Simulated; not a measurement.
MnHg: pressure against volume

MnHg, Pm-3m, a = 3.324 Å. The structure is a COD entry; whether it is the stable form wasn't checked. The program: PBE, PAW, 420 eV, Γ-centred 12×12×12 mesh on 2 atoms, Gaussian smearing 0.10 eV; collinear spin, largest moment 3.9 μB. Symmetry fixes shape and atoms, so the cell is only scaled; pressure is positive in compression.

```
V (Å³/atom) P (GPa)
     17.266     4.75
     17.817     2.42
     18.368    -0.01
     18.919    -2.12
     19.470        ?
```

Task: Take V0 = 18.368 Å³/atom, count pressures from its P0 = -0.01 GPa, fit the third-order Birch–Murnaghan form to the other rows, and predict the missing pressure.

Result: With the Eulerian strain f = ½[(V0/V)^(2/3) − 1] and y = (P − P0)/[3f(1 + 2f)^(5/2)], the form is the line y = B0 + 1.5 B0 (B0′ − 4) f. Rows (f, y): 0.02105, 68.0; 0.01026, 75.0; -0.00976, 75.7. Means f = 0.007183, y = 72.900; Σ(Δf)² = 0.0004888, ΣΔfΔy = -0.1089; the slope is their ratio. y = 74.50 − 222.8 f GPa, so B0 = 74.5 GPa and B0′ = 4 + 2 × (-222.8)/(3 × 74.50) = 2.01. At V = 19.470, f = -0.01905, y = 78.74 and P = -4.09 GPa. The run gave -3.79 GPa, so the fit is 0.30 GPa too low, 3.5 % of the span of the series, against an rms of 0.09 GPa on the fitted rows. The row lies outside the fitted range. The records show no cause, and too few rows are left to test a further term.

Only parallel moments were tried here. Spin–orbit coupling is left out, which can shift energies with elements as heavy as these.

Wall time of the runs with 2 atoms in the input, where recorded: PBE single point (4 runs), 8.8 to 9.5 s each on one thread of Arm Neoverse V2; PBE cell relaxation, 75 s on one thread of Intel Xeon at 2.5 GHz (Skylake/Cascade Lake). Launch command: `dft run input.yaml --threads 1 --pin off --max-ram 2560MiB --backend cpu --events-out ev --progress --plain --runs-dir out`. This isn't a like-for-like benchmark. The hosts were shared with other jobs. The program was a development build.
